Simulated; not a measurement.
A 5-atom cell of Li2ZrN2 (P-3m1) from a materials database at its r2SCAN geometry, run at 3 levels of theory. Non-magnetic throughout; all numbers are computed.

The PBE+SOC input:
```yaml
crystal:
  lattice:
    - [3.2789739015, 0.0, 0.0]
    - [-1.6394869508, 2.839674697, 0.0]
    - [0.0, 0.0, 5.4279189801]
  atoms:
    - { symbol: Li, position: [0.6666666667, 0.3333333333, 0.3841361822] }
    - { symbol: Li, position: [0.3333333333, 0.6666666667, 0.6158638178] }
    - { symbol: Zr, position: [0.0, 0.0, 0.0] }
    - { symbol: "N", position: [0.6666666667, 0.3333333333, 0.7769487673] }
    - { symbol: "N", position: [0.3333333333, 0.6666666667, 0.2230512327] }
kpoints:
  mp_grid: { grid: [12, 12, 6] }
  band_path:
    path:
      - [0.0, 0.0, 0.0]
      - [0.5, 0.0, 0.0]
      - [0.3333333333, 0.3333333333, 0.0]
      - [0.0, 0.0, 0.5]
      - [0.5, 0.0, 0.5]
      - [0.3333333333, 0.3333333333, 0.5]
      - [0.0, 0.5, 0.5]
    npoints: 1
hamiltonian:
  xc: pbe
scf:
  occupations: { method: fixed }
  n_extra_bands: 10
magnetization:
  noncollinear: true
  spin_orbit: true
output:
  forces: true
  stress: true
  eigenvalues: true
  write_density: true
  write_potential: true
  elf: true
  volumetric_format: npy
```

Main results, then, where recorded, the levels near the gap in eV from the Fermi energy (columns number the bands from 0), one row a point of the path (Γ, M, K, A, L, H, L):
```
Crystal: 5 atoms, lattice volume = 50.541 Å³
Symmetry: 12 space group operations + 12 with time reversal
Magnetic group: BNS 164.86 (UNI 1316)
```
```
Basis set: ecut = 420 eV, 1003 PW (Γ)
k-points: 100 of 864
SCF 1 converged in 8 iterations: F = -5367.761669 eV  dr2 = 1.27e-8
Free energy (F): -5367.761669 eV
Fermi energy:    9.630029 eV
--- Forces (eV/Å), atoms counted from 1 ---
  atom   1  Li      0.00000      0.00000    -0.03759
  atom   2  Li      0.00000      0.00000      0.03759
  atom   3  Zr      0.00000      0.00000      0.00000
  atom   4  N       0.00000      0.00000    -0.08033
  atom   5  N       0.00000      0.00000      0.08033
--- Stress (GPa, compression-positive) ---
        1.521396       0.000000       0.000000
        0.000000       1.521396       0.000000
        0.000000       0.000000       1.849804
  P = ⅓ Tr σ = 1.6309 GPa (16.309 kbar)
```
```tsv
band_20	band_21	band_22	band_23	band_24	band_25	band_26	band_27	band_28	band_29	band_30	band_31	band_32	band_33
-2.777	-2.777	-0.402	-0.402	-0.032	-0.032	0.000	0.000	2.948	2.948	2.952	2.952	3.624	3.624
-2.465	-2.465	-2.289	-2.289	-1.319	-1.319	-1.100	-1.100	1.869	1.869	5.149	5.149	5.235	5.235
-3.117	-3.117	-2.140	-2.140	-2.124	-2.124	-1.124	-1.124	3.137	3.137	4.457	4.457	4.519	4.519
-2.701	-2.701	-2.010	-2.010	-0.239	-0.239	-0.208	-0.208	2.876	2.876	2.876	2.876	4.145	4.145
-2.733	-2.733	-2.579	-2.579	-0.786	-0.786	-0.668	-0.668	1.730	1.730	4.638	4.638	5.160	5.160
-2.764	-2.764	-2.201	-2.201	-1.957	-1.957	-1.952	-1.952	3.604	3.604	4.069	4.069	4.133	4.133
-2.733	-2.733	-2.579	-2.579	-0.786	-0.786	-0.668	-0.668	1.730	1.730	4.638	4.638	5.160	5.160
```

PBE+SOC gives an indirect gap of 1.73 eV, from Γ to L; the least direct gap is 2.40 eV at L.

DDH-PBE0. Against the first input these blocks differ (the band path and keys that only write files left aside):
```yaml
crystal:
  # lattice and atoms as above
  host: atoms
kpoints:
  mp_grid: { grid: [6, 6, 4] }
hamiltonian:
  xc:
    exchange: pbe
    correlation: pbe
    exx: { coeff: inverse_dielectric }
scf:
  occupations: { method: fixed }
  n_extra_bands: 5
```
(magnetization left out)

```
ε∞ on k-mesh 6×6×4 of a primitive cell: xx 8.6531, yy 8.6531, zz 5.4199; 3/Tr ε∞, of that cell with its empty space = 0.1320064036502215
Basis set: ecut = 420 eV, 1003 PW (Γ)
k-points: 24 of 144
SCF 1 stopped early in 2 iterations: F = -5366.900794 eV  dr2 = 1.84e-4
SCF 2 stopped early in 7 iterations: F = -5368.084330 eV  dr2 = 1.52e-7
hybrid outer 1: dexx = +3.273e-3 eV, tail = 1.67e-6 eV
SCF 3 converged in 3 iterations: F = -5368.084331 eV  dr2 = 9.32e-10
hybrid outer 2: dexx = +1.831e-8 eV, tail = 2.09e-9 eV, Δε = 3.25e-4 eV, ΔF = 4.26e-4 eV/Å
Free energy (F): -5368.084331 eV
Fermi energy:    9.081553 eV
--- Forces (eV/Å), atoms counted from 1 ---
  atom   1  Li      0.00000      0.00000    -0.01207
  atom   2  Li      0.00000      0.00000      0.01207
  atom   3  Zr      0.00000      0.00000      0.00000
  atom   4  N       0.00000      0.00000      0.07422
  atom   5  N       0.00000      0.00000    -0.07422
--- Stress (GPa, compression-positive) ---
       -0.501785       0.000000       0.000000
        0.000000      -0.501785       0.000000
        0.000000       0.000000      -0.146692
  P = ⅓ Tr σ = -0.3834 GPa (-3.834 kbar)
```
```tsv
band_10	band_11	band_12	band_13	band_14	band_15	band_16
-2.953	-0.407	0.000	0.000	3.942	3.942	4.666
-2.618	-2.462	-1.405	-1.171	2.770	6.303	6.330
-3.353	-2.247	-2.247	-1.229	4.109	5.572	5.572
-2.871	-2.117	-0.218	-0.218	3.861	3.861	5.227
-2.898	-2.715	-0.813	-0.726	2.636	5.587	6.314
-2.946	-2.335	-2.057	-2.057	4.638	5.152	5.152
-2.898	-2.715	-0.813	-0.726	2.636	5.587	6.314
```

DDH-PBE0 gives an indirect gap of 2.64 eV, from Γ to L; the least direct gap is 3.36 eV at L. The mean pressure at these positions is -0.4 GPa, compression counted positive. (The program warns that its thresholds are loose for a hybrid's stress.)

PBE0. Against the first input these blocks differ (the band path and keys that only write files left aside):
```yaml
kpoints:
  mp_grid: { grid: [6, 6, 4] }
hamiltonian:
  xc: pbe0
scf:
  occupations: { method: fixed }
  n_extra_bands: 5
```
(magnetization left out)

```
Basis set: ecut = 420 eV, 1003 PW (Γ)
k-points: 24 of 144
SCF 1 stopped early in 2 iterations: F = -5366.900752 eV  dr2 = 1.79e-4
SCF 2 stopped early in 7 iterations: F = -5369.203470 eV  dr2 = 2.85e-6
hybrid outer 1: dexx = +2.138e-2 eV, tail = 2.42e-5 eV
SCF 3 converged in 4 iterations: F = -5369.203483 eV  dr2 = 5.53e-9
hybrid outer 2: dexx = +6.330e-7 eV, tail = 1.82e-8 eV, Δε = 1.55e-3 eV, ΔF = 3.18e-3 eV/Å
Free energy (F): -5369.203483 eV
Fermi energy:    8.578576 eV
--- Forces (eV/Å), atoms counted from 1 ---
  atom   1  Li      0.00000      0.00000      0.01146
  atom   2  Li      0.00000      0.00000    -0.01146
  atom   3  Zr      0.00000      0.00000      0.00000
  atom   4  N       0.00000      0.00000      0.19840
  atom   5  N       0.00000      0.00000    -0.19840
--- Stress (GPa, compression-positive) ---
       -2.270637       0.000000       0.000000
        0.000000      -2.270637       0.000000
        0.000000       0.000000      -1.788475
  P = ⅓ Tr σ = -2.1099 GPa (-21.099 kbar)
```
```tsv
band_10	band_11	band_12	band_13	band_14	band_15	band_16
-3.100	-0.422	0.000	0.000	4.863	4.863	5.628
-2.751	-2.624	-1.491	-1.239	3.603	7.334	7.362
-3.531	-2.351	-2.351	-1.326	5.001	6.563	6.563
-3.013	-2.212	-0.227	-0.227	4.776	4.776	6.218
-3.043	-2.833	-0.858	-0.781	3.479	6.447	7.342
-3.110	-2.453	-2.150	-2.150	5.593	6.115	6.115
-3.043	-2.833	-0.858	-0.781	3.479	6.447	7.342
```

The PBE0 gap is indirect, 3.48 eV (Γ to L), below the direct gap of 4.26 eV at L. With the atoms held, the mean pressure is -2.1 GPa (compression positive). The stress of a hybrid is loosely converged here.

Small level splittings and stresses of the hybrids carry the error of their coarser meshes.

Totals of different functionals, or with and without spin-orbit coupling, can't be compared.

Only the levels marked +SOC include spin-orbit coupling.

Cost: 7 timed runs behind this (inputs of 5 atoms) took 0.82 to 32 s of wall time each (median 4.6 s), on 4 threads of AMD EPYC 9R45 (Zen 5). Of these: PBE band structure, 0.82 s; PBE relaxation, 3.4 s; r2SCAN relaxation, 4.6 s; PBE0 single point, 21 s. Launch command: `dft run input.yaml --threads 4 --pin off --max-ram 5529MiB --backend cpu --events-out ev --progress --plain --runs-dir out`. Each time covers all that its run computed. The machines were shared, so the times are rough. The program was a development build.
